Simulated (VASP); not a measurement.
# InTe (Fm-3m) in VASP: settings compared, part 2 of 2

VASP 6.6.1. Earlier steps stand in the parts before.

## (3) Relaxation of cell and atoms, LDA

This run uses another cell than the first one, of 28.39 Å³/atom, 0.972 times its volume.

Contents of INCAR:

```
SYSTEM = InTe
PREC     = Accurate       ! precision mode
ENCUT    = 600            ! plane-wave cutoff, eV
EDIFF    = 1E-7           ! SCF threshold, eV
ISMEAR   = 0              ! smearing method
SIGMA    = 0.03           ! smearing width, eV
LREAL    = .FALSE.        ! projectors in reciprocal space
LASPH    = .TRUE.         ! aspherical terms in the spheres
NELM     = 80             ! most SCF steps
ALGO     = Normal         ! electronic algorithm
ISIF     = 3              ! what is computed and relaxed
LWAVE    = .FALSE.        ! write WAVECAR
LCHARG   = .FALSE.        ! write CHGCAR
IBRION   = 2              ! ionic algorithm
NSW      = 90             ! ionic steps
EDIFFG   = -0.005         ! ionic threshold
```

Contents of KPOINTS:

```
Automatic mesh
0
G
  10 10 10
  0 0 0
```

Contents of POSCAR:

```
InTe                                    
1.0
    0.0000000000      3.0507919522      3.0507919522
    3.0507919522      0.0000000000      3.0507919522
    3.0507919522      3.0507919522      0.0000000000
  In              Te            
     1     1
Direct
     0.0000000000000000    0.0000000000000000    0.0000000000000000
     0.5000000000000000    0.5000000000000000    0.5000000000000000
```

Potentials or basis: VASP PAW LDA potentials, release 64 (In_d, Te).

On the command line:

```console
$ cat potpaw_LDA.64/In_d/POTCAR potpaw_LDA.64/Te/POTCAR > POTCAR
$ mpirun -np 1 vasp_std > vasp.out
```

OUTCAR:

```text
SYSTEM = InTe
   PREC = Accurate
   ENCUT = 600
   EDIFF = 1E-7
   ISMEAR = 0
   LREAL = .FALSE.
   LASPH = .TRUE.
   NELM = 80
   ISIF = 3
   IBRION = 2
   NSW = 90
   EDIFFG = -0.005

 ion  position               nearest neighbor table
   1  0.000  0.000  0.000-   2 3.05   2 3.05   2 3.05   2 3.05   2 3.05   2 3.05
   2  0.500  0.500  0.500-   1 3.05   1 3.05   1 3.05   1 3.05   1 3.05   1 3.05

  LATTYP: Found a face centered cubic cell.
 ALAT       =     6.1015839044

  Lattice vectors:

 A1 = (   0.0000000000,   3.0507919522,   3.0507919522)
 A2 = (   3.0507919522,   0.0000000000,   3.0507919522)
 A3 = (   3.0507919522,   3.0507919522,   0.0000000000)

Analysis of symmetry for initial positions (statically):
=====================================================================
 Subroutine PRICEL returns:
 Original cell was already a primitive cell.

 Routine SETGRP: Setting up the symmetry group for a
 face centered cubic supercell.

 Subroutine GETGRP returns: Found 48 space group operations
 (whereof 48 operations were pure point group operations)
 out of a pool of 48 trial point group operations.

[... 179 lines left out ...]
      7       4.9716      2.00000
      8       5.5279      2.00000
      9       5.5279      2.00000
     10       5.5279      2.00000
     11      12.4985      0.00000
     12      12.4990      0.00000
     13      12.5003      0.00000
[... 354 lines left out ...]
  band No.  band energies     occupation
      1      -7.6439      2.00000
      2      -7.4756      2.00000
      3      -7.4724      2.00000
      4      -7.4227      2.00000
      5      -7.4203      2.00000
      6      -4.2619      2.00000
      7       1.6629      2.00000
      8       3.8228      2.00000
      9       4.1954      2.00000
     10       5.0885      2.00000
     11      10.4259      0.00000
     12      12.6415      0.00000
     13      12.9024      0.00000

 [... further k-points ...]

------------------------ aborting loop because EDIFF is reached ----------------------------------------

  FORCE on cell =-STRESS in cart. coord.  units (eV):
  Direction    XX          YY          ZZ          XY          YZ          ZX
  --------------------------------------------------------------------------------------
  -------------------------------------------------------------------------------------
  Total       -0.0071490     -0.0071490     -0.0071490      0.0000000      0.0000000      0.0000000
  in kB       -0.2016924     -0.2016924     -0.2016924      0.0000000      0.0000000      0.0000000
  external PRESSURE =      -0.2016924 kB  Pullay stress =       0.0000000 kB

 VOLUME and BASIS-vectors are now :
 -----------------------------------------------------------------------------
  energy-cutoff  :      600.00
  volume of cell :       56.79
      direct lattice vectors                 reciprocal lattice vectors
     0.000000000  3.050791952  3.050791952    -0.163891871  0.163891871  0.163891871
     3.050791952  0.000000000  3.050791952     0.163891871 -0.163891871  0.163891871
     3.050791952  3.050791952  0.000000000     0.163891871  0.163891871 -0.163891871

 POSITION                                       TOTAL-FORCE (eV/Angst)
 -----------------------------------------------------------------------------------
      0.00000      0.00000      0.00000        -0.000000      0.000000     -0.000000
      3.05079      3.05079      3.05079         0.000000     -0.000000      0.000000
 -----------------------------------------------------------------------------------
    total drift:                               -0.000000      0.000000      0.000000

  FREE ENERGIE OF THE ION-ELECTRON SYSTEM (eV)
  ---------------------------------------------------
  free  energy   TOTEN  =        -7.6239767379 eV

  energy  without entropy=       -7.6235794159  energy(sigma->0) =       -7.62377808

 reached required accuracy - stopping structural energy minimisation
```

Run time: 58 s. Hardware: 1 thread of Intel Xeon Platinum 8375C at 2.90GHz (Ice Lake), shared host; peak memory 0.19 GiB.

What came out:

| Property | Result |
| --- | --- |
| Free energy | -7.6240 eV |
| Pressure after relaxing | 0.0 GPa |
| Band gap on the k mesh | none (metal or under the smearing width) |

Final structure:
```cif
data_structure
_symmetry_space_group_name_H-M 'P 1'
_symmetry_Int_Tables_number 1
_cell_length_a 4.3145
_cell_length_b 4.3145
_cell_length_c 4.3145
_cell_angle_alpha 60.000
_cell_angle_beta 60.000
_cell_angle_gamma 60.000
_cell_volume 56.79
loop_
_atom_site_label
_atom_site_type_symbol
_atom_site_fract_x
_atom_site_fract_y
_atom_site_fract_z
_atom_site_occupancy
In1 In 0.00000 0.00000 0.00000 1
Te1 Te 0.50000 0.50000 0.50000 1
```

Levels at points of the mesh, in eV from the Fermi level:
| k point | band 7 | band 8 | band 9 | band 10 | band 11 | band 12 | band 13 |
| --- | --- | --- | --- | --- | --- | --- | --- |
| (0.00, 0.00, 0.00) | -2.20 | -1.64 | -1.64 | -1.64 | 5.33 | 5.33 | 5.33 |
| (0.50, 0.00, 0.00) | -7.18 | -1.35 | -1.35 | 1.07 | 1.90 | 1.90 | 2.19 |
| (0.50, 0.50, 0.00) | -5.42 | -4.11 | -3.36 | -3.36 | 2.70 | 7.00 | 7.00 |

Caveat: the relaxation stopped at its first step, so nothing moved. Spin-orbit coupling is left out, which matters for the levels of Te.

## (4) Relaxation of cell and atoms, PBE

Contents of INCAR:

```
PREC = Accurate
ENCUT = 300
EDIFF = 1E-6
ISMEAR = 0
SIGMA = 0.03
LREAL = False
LASPH = True
NELM = 80
ALGO = Normal
ISIF = 3
LWAVE = False
LCHARG = False
GGA = PE
IBRION = 2
NSW = 90
EDIFFG = -0.01
```

Contents of KPOINTS:

```
Automatic mesh
0
Gamma
  5 5 5
```

Contents of POSCAR:

```
InTe
1.0
    0.0000000000      3.0800000000      3.0800000000
    3.0800000000      0.0000000000      3.0800000000
    3.0800000000      3.0800000000      0.0000000000
In Te
1 1
Direct
    0.0000000000      0.0000000000      0.0000000000
    0.5000000000      0.5000000000      0.5000000000
```

Potentials or basis: VASP PAW PBE potentials, release 64 (In, Te).

On the command line:

```console
$ cat potpaw_PBE.64/In/POTCAR potpaw_PBE.64/Te/POTCAR > POTCAR
$ mpirun -np 1 vasp_std > vasp.out
```

It took 16 s on 1 thread of Intel Xeon Platinum 8259CL at 2.50GHz (Skylake/Cascade Lake), shared host; peak memory 0.16 GiB.

The run converged. Its results:

```yaml
Free_energy: -6.2218 eV
Relaxed_volume: 31.22 Å³/atom
Relaxed_cell: a = 4.453 Å, b = 4.453 Å, c = 4.453 Å, α = 60.00°, β = 60.00°, γ = 60.00°
Space_group_after_relaxing_to_0.05_Å: Fm-3m (No. 225)
Energy_gained_by_relaxing: 15.6 meV/atom
Ionic_steps: 3
Pressure_after_relaxing: 0.0 GPa
Band_gap_on_the_k_mesh: none (metal or under the smearing width)
```

Step by step:
| step | energy change (eV) | largest force (eV/Å) | pressure (GPa) | volume (Å³) |
| --- | --- | --- | --- | --- |
| 1 | 0.0000 | 0.0000 | 2.66 | 58.44 |
| 2 | -0.0310 | 0.0000 | -0.11 | 62.64 |
| 3 | -0.0311 | 0.0000 | 0.00 | 62.43 |

Final structure:
```xyz
2
Lattice="0.0000 3.1486 3.1486 3.1486 0.0000 3.1486 3.1486 3.1486 0.0000" Properties=species:S:1:pos:R:3 pbc="T T T"
In    0.0000    0.0000    0.0000
Te    3.1486    3.1486    3.1486
```

Levels at points of the mesh, in eV from the Fermi level:
| k point | band 2 | band 3 | band 4 | band 5 | band 6 | band 7 |
| --- | --- | --- | --- | --- | --- | --- |
| (0.00, 0.00, 0.00) | -2.38 | -1.42 | -1.42 | -1.42 | 5.25 | 5.25 |

The run has no spin-orbit coupling, so splittings on Te are missing. Zero-point motion and thermal expansion aren't in these numbers.

## (5) Relaxation of cell and atoms, PBE

This run uses another cell than the first one, of 31.22 Å³/atom, 1.068 times its volume.

Edit INCAR of step 4 so:

```diff
@@ -2,3 +2,3 @@
 ENCUT = 300
-EDIFF = 1E-6
+EDIFF = 1E-7
 ISMEAR = 0
@@ -15,2 +15,2 @@
 NSW = 90
-EDIFFG = -0.01
+EDIFFG = -0.005
```

KPOINTS is that of step 4.

Contents of POSCAR:

```
InTe                                    
1.0
    0.0000000000      3.1486340000      3.1486340000
    3.1486340000      0.0000000000      3.1486340000
    3.1486340000      3.1486340000      0.0000000000
  In              Te            
     1     1
Direct
     0.0000000000000000    0.0000000000000000    0.0000000000000000
     0.5000000000000000    0.5000000000000000    0.5000000000000000
```

On the command line:

```console
$ cat potpaw_PBE.64/In/POTCAR potpaw_PBE.64/Te/POTCAR > POTCAR
$ mpirun -np 1 vasp_std > vasp.out
```

Run time: 8.4 s. Hardware: 1 thread of Intel Xeon Platinum 8259CL at 2.50GHz (Skylake/Cascade Lake), shared host; peak memory 0.15 GiB.

Results (log left out):

```yaml
Free_energy: -6.2219 eV
Pressure_after_relaxing: 0.0 GPa
Band_gap_on_the_k_mesh: none (metal or under the smearing width)
```

Final structure:
```
In Te
1.0
     0.00000    3.14863    3.14863
     3.14863    0.00000    3.14863
     3.14863    3.14863    0.00000
In Te
1 1
Direct
  0.00000 0.00000 0.00000
  0.50000 0.50000 0.50000
```

Levels at points of the mesh, in eV from the Fermi level:
```csv
k point,band 1,band 2,band 3,band 4,band 5,band 6,band 7,band 8
"(0.00, 0.00, 0.00)",-12.09,-2.38,-1.42,-1.42,-1.42,5.25,5.25,5.25
```

Caveat: the relaxation stopped at its first step, so nothing moved. The run has no spin-orbit coupling, so splittings on Te are missing.
